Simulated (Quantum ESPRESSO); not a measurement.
## TlBr: dielectric tensor and Born charges under several settings

```
CELL_PARAMETERS angstrom
3.98000 0.00000 0.00000
0.00000 3.98000 0.00000
0.00000 0.00000 3.98000
ATOMIC_POSITIONS crystal
Tl 0.00000 0.00000 0.00000
Br 0.50000 0.50000 0.50000
```

All runs used Quantum ESPRESSO 7.5; k mesh 6 × 6 × 6, shifted; given cell; cutoff 844 eV; occupations smeared at first, fixed for the response.

| level | potentials | spin | pressure (GPa) | ε∞ (diagonal) | Born charge of atom 1 (e) |
| --- | --- | --- | --- | --- | --- |
| PBE | PseudoDojo 0.4 FR PBE standard | spin-orbit coupling, no magnetisation | ? | ? | ? |
| PBE | PseudoDojo 0.4.1 SR PBE standard | no spin polarisation | 1.2 | 5.99 | 2.10 |

Q: What stands in the row left open?

A: Pressure 1.0 GPa; ε∞ 6.34; Born charge of atom 1 2.17 e.

Timing: of two timed runs behind this (inputs of 2 atoms), the shorter took 58 s of wall time and the longer 4.3 min, on one thread of Arm Neoverse V2. The hosts were shared with other jobs, which can slow a run.
